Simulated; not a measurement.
ScRu3C, space group Pm-3m: an equation of state with a fit, run with the program's Python interface.

`eos_scru3c.py`:
```python
'''Energy against volume for ScRu3C, with a fit.'''

import warnings

import dft as az
import numpy as np

VECTORS = np.array([
    [4.06130662, 0.0, 0.0],
    [0.0, 4.06130662, 0.0],
    [0.0, 0.0, 4.06130662],
])
SITES = [
    ('Sc', [0.0, 0.0, 0.0]),
    ('Ru', [0.0, 0.5, 0.5]),
    ('Ru', [0.5, 0.0, 0.5]),
    ('Ru', [0.5, 0.5, 0.0]),
    ('C', [0.5, 0.5, 0.5]),
]


def crystal_on(cell):
    crystal = az.Crystal(lattice=az.Lattice.of(cell))
    for symbol, position in SITES:
        crystal = crystal.atom(symbol, position)
    return crystal


def main() -> None:
    warnings.simplefilter('ignore', az.DeckWarning)

    # scale the volume, keep shape and fractions
    volumes, energies = [], []
    for scale in np.linspace(0.95, 1.07, 5):
        cell = VECTORS * scale ** (1 / 3)
        model = crystal_on(cell).calculation()
        model = model.functional('pbesol')
        model = model.occupations('fermi_dirac', width=0.05)
        model = model.pseudopotentials('paw').basis(31 * az.Ry)
        model = model.kpoints(6, 6, 6)
        rep = model.run(threads=1).report
        volumes.append(abs(np.linalg.det(cell)) / len(SITES))
        energies.append(rep['free_energy_ev'] / len(SITES))
        print(f'V = {volumes[-1]:8.4f} A^3/atom  F = {energies[-1]:.5f} eV/atom')

    # third-order Birch-Murnaghan: a cubic in V^(-2/3)
    x = np.array(volumes) ** (-2 / 3)
    poly = np.polynomial.Polynomial.fit(x, energies, 3).convert()
    roots = poly.deriv().roots()
    x0 = min((r.real for r in roots if abs(r.imag) < 1e-9 and poly.deriv(2)(r.real) > 0), key=lambda r: abs(r - x.mean()))
    v0 = x0 ** -1.5
    b0 = 4 / 9 * poly.deriv(2)(x0) * v0 ** (-7 / 3) * 160.21766
    b1 = 4 + 2 / 3 * x0 * poly.deriv(3)(x0) / poly.deriv(2)(x0)
    print(f'V0 = {v0:.4f} A^3/atom, B0 = {b0:.1f} GPa, dB/dP = {b1:.2f}')


if __name__ == '__main__':
    main()
```

From its runs, with one value withheld:

| V (Å³/atom) | F less the lowest row shown (meV/atom) |
| --- | --- |
| 12.728 | 9.80 |
| 13.130 | 0.00 |
| 13.532 | 10.07 |
| 13.934 | 36.92 |
| 14.335 | ? |

What is the missing energy at 14.335 Å³ an atom?

A third-order Birch-Murnaghan fit, E = E0 + (9 V0 B0 / 16) [(t - 1)³ B' + (t - 1)² (6 - 4t)] with t = (V0/V)^(2/3), through the 4 rows shown gives V0 = 13.116 Å³, B0 = 259.3 GPa, B' = 4.50 and E0 = -0.01 meV. At V = 14.335 Å³, t = 0.94244, and the fit extrapolates to 77.97 meV. The run gave 78.00 meV, a miss of 0.03 meV.

Notes:
- For a metal this k-point mesh is coarse: on a finer one energies can move by several to tens of meV an atom and pressures by half a GPa or more, differences at one mesh by less.
- This cell is a computed structure, which may not be the phase found in nature.
- Finished in 13 s on 1 thread of Arm Neoverse V1, with other jobs on the host, peak memory 0.43 GiB.
